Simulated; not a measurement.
## SnAs: consecutive steps of a trajectory

Theory: DFT PBE, scalar-relativistic, plane waves, PAW. The runs took a 420 eV cutoff, a shifted (0.5, 0.5, 0.5 steps) 2×2×2 mesh and Fermi–Dirac smearing (0.05 eV). The mesh is coarse. No spin polarisation.

16 atoms, starting at 1.01 times the perfect crystal's volume (space group Fm-3m, the cell as given, not relaxed at this level); Nosé–Hoover thermostat at 450 K, fixed cell; 38 steps of 1.5 fs. The run is short and not equilibrated.

Positions in Å, velocities in 0.01 Å/fs, forces in eV/Å; dE is the potential energy from the first frame shown.

```xyz
16
Lattice="-5.6999 -5.6999 0.0000 0.0000 -5.6999 5.6999 -5.6999 0.0000 5.6999" Properties=species:S:1:pos:R:3:v100:R:3:forces:R:3 pbc="T T T" time_fs=19.50 dE_eV=0.0000 T_K=381
Sn   -2.8301   -2.8669   -0.0287    0.0999   -0.0800   -0.1381   -0.0359    0.1276    0.1678
Sn   -0.0172    0.0068    0.0417   -0.0908    0.0287    0.1988   -0.0606   -0.1140   -0.2779
Sn   -2.8047   -5.6353    2.9014    0.2347    0.3138    0.2450    0.0491   -0.3326   -0.3705
Sn   -0.0159   -2.8149    2.8472   -0.0761    0.1639   -0.0138    0.0981   -0.2936    0.0034
Sn   -5.7083   -2.9160    2.8717   -0.0430   -0.3114    0.1091    0.0065    0.5273   -0.0443
Sn   -2.8336   -0.0238    2.8078    0.0794   -0.1136   -0.2055   -0.0805    0.1575    0.1886
Sn   -5.6882   -5.7204    5.6576    0.0492   -0.1059   -0.1993   -0.1912   -0.0200    0.3279
Sn   -2.8261   -2.7821    5.7434    0.1198    0.3373    0.2149   -0.0486   -0.1981   -0.1620
As   -5.6788   -5.6492    2.8313    0.1075    0.2349   -0.1024   -0.0050   -0.3151   -0.0712
As   -2.8744   -2.8910    2.8686   -0.1265   -0.1882    0.0887   -0.0076    0.2821   -0.0825
As   -5.7164   -8.5590    5.6847   -0.0818   -0.0511   -0.0685    0.0326   -0.0449    0.1046
As   -2.9063   -5.7176    5.6393   -0.2710   -0.0867   -0.2803    0.2157    0.0388    0.3696
As   -8.6469   -5.7087    5.7442   -0.4763   -0.0469    0.2176    0.2550   -0.0080   -0.1030
As   -5.6956   -2.9116    5.7026    0.0191   -0.2932    0.0100   -0.0345    0.2695   -0.0428
As   -8.5395   -8.5289    8.5389    0.0448    0.1007   -0.0555   -0.0925   -0.0804    0.0096
As   -5.6606   -5.7074    8.5219    0.1930   -0.0384   -0.1442   -0.1008    0.0039   -0.0172
16
Lattice="-5.6999 -5.6999 0.0000 0.0000 -5.6999 5.6999 -5.6999 0.0000 5.6999" Properties=species:S:1:pos:R:3:v100:R:3:forces:R:3 pbc="T T T" time_fs=21.00 dE_eV=0.0200 T_K=371
Sn   -2.8286   -2.8681   -0.0307    0.0995   -0.0784   -0.1360   -0.0384    0.1359    0.1791
Sn   -0.0185    0.0073    0.0446   -0.0916    0.0272    0.1954   -0.0685   -0.1206   -0.2976
Sn   -2.8011   -5.6307    2.9051    0.2354    0.3096    0.2404    0.0537   -0.3600   -0.4015
Sn   -0.0170   -2.8124    2.8470   -0.0749    0.1602   -0.0138    0.1047   -0.3126    0.0042
Sn   -5.7090   -2.9206    2.8733   -0.0429   -0.3047    0.1085    0.0061    0.5703   -0.0470
Sn   -2.8324   -0.0255    2.8048    0.0784   -0.1116   -0.2031   -0.0851    0.1686    0.1998
Sn   -5.6875   -5.7220    5.6546    0.0468   -0.1062   -0.1952   -0.2028   -0.0227    0.3500
Sn   -2.8243   -2.7771    5.7466    0.1192    0.3348    0.2129   -0.0526   -0.2129   -0.1754
As   -5.6772   -5.6457    2.8298    0.1074    0.2286   -0.1038   -0.0054   -0.3446   -0.0733
As   -2.8763   -2.8938    2.8700   -0.1266   -0.1826    0.0870   -0.0075    0.3072   -0.0874
As   -5.7176   -8.5598    5.6837   -0.0812   -0.0520   -0.0664    0.0349   -0.0482    0.1107
As   -2.9103   -5.7189    5.6352   -0.2667   -0.0859   -0.2729    0.2321    0.0388    0.3998
As   -8.6541   -5.7094    5.7474   -0.4713   -0.0470    0.2156    0.2727   -0.0045   -0.1072
As   -5.6953   -2.9160    5.7027    0.0184   -0.2879    0.0091   -0.0368    0.2873   -0.0453
As   -8.5388   -8.5274    8.5380    0.0430    0.0991   -0.0553   -0.0981   -0.0863    0.0113
As   -5.6577   -5.7080    8.5197    0.1910   -0.0384   -0.1446   -0.1089    0.0043   -0.0202
16
Lattice="-5.6999 -5.6999 0.0000 0.0000 -5.6999 5.6999 -5.6999 0.0000 5.6999" Properties=species:S:1:pos:R:3:v100:R:3:forces:R:3 pbc="T T T" time_fs=22.50 dE_eV=0.0410 T_K=361
Sn   -2.8271   -2.8692   -0.0328    0.0990   -0.0767   -0.1337   -0.0409    0.1440    0.1901
Sn   -0.0199    0.0077    0.0475   -0.0925    0.0257    0.1916   -0.0767   -0.1269   -0.3170
Sn   -2.7976   -5.6261    2.9086    0.2361    0.3051    0.2353    0.0583   -0.3874   -0.4324
Sn   -0.0181   -2.8100    2.8468   -0.0736    0.1563   -0.0137    0.1111   -0.3310    0.0051
Sn   -5.7096   -2.9251    2.8749   -0.0428   -0.2976    0.1080    0.0055    0.6133   -0.0496
Sn   -2.8312   -0.0271    2.8017    0.0773   -0.1095   -0.2007   -0.0894    0.1796    0.2107
Sn   -5.6868   -5.7236    5.6517    0.0443   -0.1065   -0.1908   -0.2141   -0.0255    0.3713
Sn   -2.8225   -2.7721    5.7498    0.1185    0.3322    0.2107   -0.0568   -0.2278   -0.1890
As   -5.6756   -5.6424    2.8282    0.1073    0.2217   -0.1052   -0.0058   -0.3745   -0.0746
As   -2.8782   -2.8965    2.8713   -0.1268   -0.1764    0.0853   -0.0072    0.3324   -0.0922
As   -5.7188   -8.5606    5.6827   -0.0805   -0.0530   -0.0642    0.0372   -0.0514    0.1164
As   -2.9143   -5.7201    5.6311   -0.2621   -0.0852   -0.2650    0.2482    0.0385    0.4298
As   -8.6611   -5.7101    5.7506   -0.4660   -0.0470    0.2135    0.2902   -0.0005   -0.1109
As   -5.6950   -2.9203    5.7028    0.0176   -0.2823    0.0082   -0.0391    0.3045   -0.0476
As   -8.5382   -8.5259    8.5372    0.0410    0.0974   -0.0551   -0.1035   -0.0921    0.0132
As   -5.6549   -5.7086    8.5175    0.1889   -0.0383   -0.1450   -0.1170    0.0047   -0.0232
16
Lattice="-5.6999 -5.6999 0.0000 0.0000 -5.6999 5.6999 -5.6999 0.0000 5.6999" Properties=species:S:1:pos:R:3:v100:R:3:forces:R:3 pbc="T T T" time_fs=24.00 dE_eV=0.0629 T_K=350
Sn   -2.8256   -2.8704   -0.0348    0.0986   -0.0749   -0.1314   -0.0434    0.1517    0.2008
Sn   -0.0213    0.0080    0.0504   -0.0935    0.0242    0.1877   -0.0853   -0.1329   -0.3361
Sn   -2.7940   -5.6215    2.9121    0.2369    0.3003    0.2299    0.0629   -0.4147   -0.4630
Sn   -0.0192   -2.8077    2.8466   -0.0722    0.1522   -0.0136    0.1173   -0.3488    0.0061
Sn   -5.7103   -2.9295    2.8766   -0.0428   -0.2899    0.1074    0.0047    0.6560   -0.0522
Sn   -2.8301   -0.0288    2.7987    0.0762   -0.1073   -0.1981   -0.0934    0.1904    0.2211
Sn   -5.6861   -5.7252    5.6489    0.0416   -0.1069   -0.1862   -0.2250   -0.0283    0.3918
Sn   -2.8208   -2.7671    5.7529    0.1178    0.3294    0.2084   -0.0609   -0.2427   -0.2026
As   -5.6740   -5.6391    2.8266    0.1072    0.2142   -0.1067   -0.0063   -0.4045   -0.0754
As   -2.8801   -2.8991    2.8725   -0.1270   -0.1698    0.0835   -0.0068    0.3577   -0.0968
As   -5.7200   -8.5614    5.6818   -0.0798   -0.0540   -0.0620    0.0395   -0.0545    0.1219
As   -2.9182   -5.7214    5.6272   -0.2573   -0.0845   -0.2564    0.2641    0.0379    0.4595
As   -8.6680   -5.7108    5.7538   -0.4603   -0.0470    0.2114    0.3076    0.0043   -0.1142
As   -5.6948   -2.9245    5.7029    0.0169   -0.2763    0.0073   -0.0412    0.3212   -0.0496
As   -8.5376   -8.5244    8.5364    0.0390    0.0956   -0.0548   -0.1086   -0.0977    0.0153
As   -5.6521   -5.7091    8.5154    0.1866   -0.0382   -0.1456   -0.1251    0.0051   -0.0264
16
Lattice="-5.6999 -5.6999 0.0000 0.0000 -5.6999 5.6999 -5.6999 0.0000 5.6999" Properties=species:S:1:pos:R:3:v100:R:3:forces:R:3 pbc="T T T" time_fs=25.50 dE_eV=0.0856 T_K=338
Sn   -2.8241   -2.8715   -0.0367    0.0980   -0.0730   -0.1289   -0.0459    0.1591    0.2113
Sn   -0.0227    0.0084    0.0532   -0.0947    0.0225    0.1836   -0.0943   -0.1387   -0.3550
Sn   -2.7905   -5.6170    2.9155    0.2378    0.2952    0.2242    0.0675   -0.4419   -0.4933
Sn   -0.0203   -2.8055    2.8464   -0.0708    0.1479   -0.0136    0.1232   -0.3659    0.0071
Sn   -5.7109   -2.9338    2.8782   -0.0427   -0.2817    0.1068    0.0039    0.6982   -0.0546
Sn   -2.8290   -0.0304    2.7958    0.0751   -0.1049   -0.1954   -0.0969    0.2009    0.2311
Sn   -5.6855   -5.7268    5.6461    0.0388   -0.1073   -0.1814   -0.2356   -0.0311    0.4115
Sn   -2.8190   -2.7622    5.7560    0.1171    0.3265    0.2059   -0.0651   -0.2577   -0.2162
As   -5.6724   -5.6359    2.8250    0.1071    0.2062   -0.1082   -0.0068   -0.4346   -0.0754
As   -2.8820   -2.9016    2.8738   -0.1271   -0.1627    0.0816   -0.0062    0.3830   -0.1013
As   -5.7212   -8.5622    5.6809   -0.0790   -0.0551   -0.0596    0.0418   -0.0576    0.1269
As   -2.9220   -5.7227    5.6235   -0.2521   -0.0838   -0.2474    0.2796    0.0370    0.4887
As   -8.6749   -5.7115    5.7570   -0.4544   -0.0469    0.2092    0.3248    0.0096   -0.1173
As   -5.6945   -2.9286    5.7030    0.0161   -0.2700    0.0063   -0.0433    0.3373   -0.0515
As   -8.5370   -8.5230    8.5356    0.0369    0.0937   -0.0545   -0.1134   -0.1033    0.0177
As   -5.6493   -5.7097    8.5132    0.1842   -0.0381   -0.1462   -0.1333    0.0055   -0.0296
16
Lattice="-5.6999 -5.6999 0.0000 0.0000 -5.6999 5.6999 -5.6999 0.0000 5.6999" Properties=species:S:1:pos:R:3:v100:R:3:forces:R:3 pbc="T T T" time_fs=27.00 dE_eV=0.1090 T_K=326
Sn   -2.8227   -2.8726   -0.0386    0.0975   -0.0711   -0.1263   -0.0484    0.1662    0.2214
Sn   -0.0242    0.0087    0.0559   -0.0959    0.0208    0.1792   -0.1036   -0.1443   -0.3735
Sn   -2.7869   -5.6127    2.9188    0.2388    0.2898    0.2181    0.0721   -0.4689   -0.5231
Sn   -0.0213   -2.8033    2.8462   -0.0693    0.1434   -0.0135    0.1289   -0.3823    0.0083
Sn   -5.7115   -2.9380    2.8798   -0.0427   -0.2731    0.1061    0.0029    0.7399   -0.0570
Sn   -2.8278   -0.0319    2.7929    0.0739   -0.1024   -0.1926   -0.1000    0.2113    0.2407
Sn   -5.6850   -5.7284    5.6434    0.0359   -0.1077   -0.1763   -0.2459   -0.0338    0.4304
Sn   -2.8172   -2.7573    5.7591    0.1163    0.3234    0.2032   -0.0693   -0.2727   -0.2299
As   -5.6708   -5.6329    2.8233    0.1070    0.1976   -0.1097   -0.0073   -0.4646   -0.0748
As   -2.8840   -2.9040    2.8750   -0.1273   -0.1551    0.0797   -0.0054    0.4082   -0.1055
As   -5.7224   -8.5630    5.6800   -0.0782   -0.0563   -0.0571    0.0441   -0.0605    0.1315
As   -2.9257   -5.7239    5.6198   -0.2466   -0.0831   -0.2377    0.2947    0.0358    0.5172
As   -8.6817   -5.7122    5.7601   -0.4481   -0.0467    0.2070    0.3420    0.0156   -0.1200
As   -5.6943   -2.9326    5.7031    0.0152   -0.2635    0.0053   -0.0453    0.3528   -0.0532
As   -8.5365   -8.5216    8.5347    0.0346    0.0917   -0.0542   -0.1179   -0.1087    0.0203
As   -5.6465   -5.7103    8.5110    0.1816   -0.0380   -0.1468   -0.1415    0.0059   -0.0327
16
Lattice="-5.6999 -5.6999 0.0000 0.0000 -5.6999 5.6999 -5.6999 0.0000 5.6999" Properties=species:S:1:pos:R:3:v100:R:3:forces:R:3 pbc="T T T" time_fs=28.50 dE_eV=0.1329 T_K=314
Sn   -2.8212   -2.8736   -0.0405    0.0969   -0.0690   -0.1236   -0.0509    0.1729    0.2314
Sn   -0.0256    0.0090    0.0585   -0.0973    0.0190    0.1746   -0.1132   -0.1497   -0.3918
Sn   -2.7833   -5.6084    2.9221    0.2398    0.2840    0.2116    0.0766   -0.4956   -0.5522
Sn   -0.0224   -2.8012    2.8460   -0.0677    0.1387   -0.0134    0.1343   -0.3981    0.0095
Sn   -5.7122   -2.9420    2.8813   -0.0427   -0.2639    0.1055    0.0017    0.7809   -0.0594
Sn   -2.8267   -0.0334    2.7900    0.0727   -0.0998   -0.1897   -0.1027    0.2215    0.2499
Sn   -5.6845   -5.7300    5.6408    0.0329   -0.1082   -0.1710   -0.2559   -0.0364    0.4483
Sn   -2.8155   -2.7525    5.7621    0.1155    0.3201    0.2004   -0.0735   -0.2877   -0.2435
As   -5.6692   -5.6300    2.8217    0.1069    0.1884   -0.1112   -0.0079   -0.4943   -0.0735
As   -2.8859   -2.9063    2.8761   -0.1274   -0.1471    0.0776   -0.0044    0.4332   -0.1097
As   -5.7236   -8.5639    5.6792   -0.0774   -0.0575   -0.0545    0.0465   -0.0633    0.1358
As   -2.9294   -5.7252    5.6163   -0.2409   -0.0825   -0.2276    0.3094    0.0344    0.5451
As   -8.6883   -5.7129    5.7632   -0.4415   -0.0463    0.2048    0.3590    0.0223   -0.1225
As   -5.6941   -2.9365    5.7032    0.0143   -0.2566    0.0043   -0.0471    0.3676   -0.0547
As   -8.5360   -8.5203    8.5339    0.0323    0.0896   -0.0538   -0.1222   -0.1140    0.0231
As   -5.6438   -5.7109    8.5088    0.1788   -0.0379   -0.1475   -0.1496    0.0063   -0.0358
```

What is the next frame?

```xyz
16
Lattice="-5.6999 -5.6999 0.0000 0.0000 -5.6999 5.6999 -5.6999 0.0000 5.6999" Properties=species:S:1:pos:R:3:v100:R:3:forces:R:3 pbc="T T T" time_fs=30.00 dE_eV=0.1573 T_K=302
Sn   -2.8198   -2.8746   -0.0423    0.0963   -0.0669   -0.1208   -0.0534    0.1793    0.2410
Sn   -0.0271    0.0093    0.0611   -0.0988    0.0172    0.1698   -0.1231   -0.1549   -0.4097
Sn   -2.7797   -5.6041    2.9252    0.2408    0.2779    0.2048    0.0809   -0.5219   -0.5806
Sn   -0.0234   -2.7991    2.8458   -0.0661    0.1339   -0.0132    0.1395   -0.4132    0.0108
Sn   -5.7128   -2.9459    2.8829   -0.0427   -0.2543    0.1048    0.0005    0.8210   -0.0616
Sn   -2.8257   -0.0349    2.7872    0.0715   -0.0971   -0.1867   -0.1049    0.2314    0.2587
Sn   -5.6840   -5.7316    5.6383    0.0297   -0.1087   -0.1656   -0.2655   -0.0388    0.4654
Sn   -2.8138   -2.7477    5.7651    0.1146    0.3166    0.1975   -0.0778   -0.3027   -0.2571
As   -5.6676   -5.6273    2.8200    0.1068    0.1787   -0.1126   -0.0084   -0.5236   -0.0715
As   -2.8878   -2.9084    2.8773   -0.1276   -0.1385    0.0755   -0.0033    0.4578   -0.1136
As   -5.7247   -8.5648    5.6784   -0.0765   -0.0588   -0.0519    0.0489   -0.0661    0.1397
As   -2.9330   -5.7264    5.6130   -0.2349   -0.0819   -0.2169    0.3237    0.0328    0.5720
As   -8.6949   -5.7136    5.7663   -0.4346   -0.0458    0.2025    0.3759    0.0295   -0.1248
As   -5.6939   -2.9403    5.7033    0.0134   -0.2495    0.0032   -0.0489    0.3818   -0.0561
As   -8.5355   -8.5189    8.5331    0.0300    0.0873   -0.0533   -0.1262   -0.1192    0.0261
As   -5.6412   -5.7114    8.5066    0.1760   -0.0378   -0.1483   -0.1578    0.0067   -0.0388
```

Cost: 1 run of about 4.5 core-minutes (earlier runs that led there not counted), on Intel Xeon 6975P-C (Granite Rapids) (shared hosts).